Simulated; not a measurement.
# Relaxation of ScIn3

Method: DFT r2SCAN, scalar-relativistic, plane waves, PAW. (500 eV cutoff, 10×10×10 k-mesh, Gaussian smearing of 0.10 eV, no spin polarisation)

What was changed: relaxed at 15 GPa.

Other phases may be more stable at this pressure.

Command:

```bash
dft run input.yaml --threads 1 --pin off --max-ram 2560MiB --backend cpu --events-out ev --progress --plain --runs-dir out
```

Input:

```yaml
crystal:
  lattice:
    - [4.2467978204, 0.0, 0.0]
    - [0.0, 4.2467978204, 0.0]
    - [0.0, 0.0, 4.2467978204]
  atoms:
    - { symbol: Sc, position: [0.0, 0.0, 0.0] }
    - { symbol: In, position: [0.0, 0.5, 0.5] }
    - { symbol: In, position: [0.5, 0.0, 0.5] }
    - { symbol: In, position: [0.5, 0.5, 0.0] }
basis:
  ecutwfc: 500
kpoints:
  mp_grid: { grid: [10, 10, 10] }
hamiltonian:
  xc: r2scan
scf:
  occupations: { method: gaussian, width: 0.1 }
output:
  forces: true
  stress: true
  eigenvalues: true
  write_density: true
  write_potential: true
  elf: true
  volumetric_format: npy
relax:
  adjacent_minimum: "off"
  f_tol: 0.008
  max_steps: 50
  cell: { stress_tol: 0.08, p_target: 15.0 }
```

F is the free energy. Steps run on the plane waves of an earlier cell, but the last one, and at times one on the way, on a freshly chosen basis, so a repeated geometry can differ a little in energy. The relaxation lowers the enthalpy F + PV at the target pressure, so F itself can rise.

Steps:

| step | F − F(1) (eV) | largest force component (eV/Å) | V (Å³/atom) | P (GPa) |
| --- | --- | --- | --- | --- |
| 1 | 0.0000 | 0.000 | 19.148 | 16.00 |
| 2 | -0.1591 | 0.000 | 19.589 | 13.08 |
| 3 | -0.0573 | 0.000 | 19.297 | 14.98 |
| 4 | -0.0575 | 0.000 | 19.297 | 14.98 |

Relaxed structure:

```xyz
4
Lattice="4.2578 0.0000 0.0000 0.0000 4.2578 0.0000 0.0000 0.0000 4.2578" Properties=species:S:1:pos:R:3 pbc="T T T"
Sc    0.0000    0.0000    0.0000
In    0.0000    2.1289    2.1289
In    2.1289    0.0000    2.1289
In    2.1289    2.1289    0.0000
```

It takes space group Pm-3m (No. 221, cubic). The conventional cell has a = 4.258 Å, b = 4.258 Å, c = 4.258 Å, α = 90.00°, β = 90.00°, γ = 90.00°. Sc (site symmetry m-3m) is surrounded by 12 In at 3.01 Å. In (site symmetry 4/mmm) has 4 Sc at 3.01 Å and 8 In at 3.01 Å as nearest neighbours.

The run converged. It took 73 s on 1 thread of Arm Neoverse V1 (shared host), peak memory 0.57 GiB.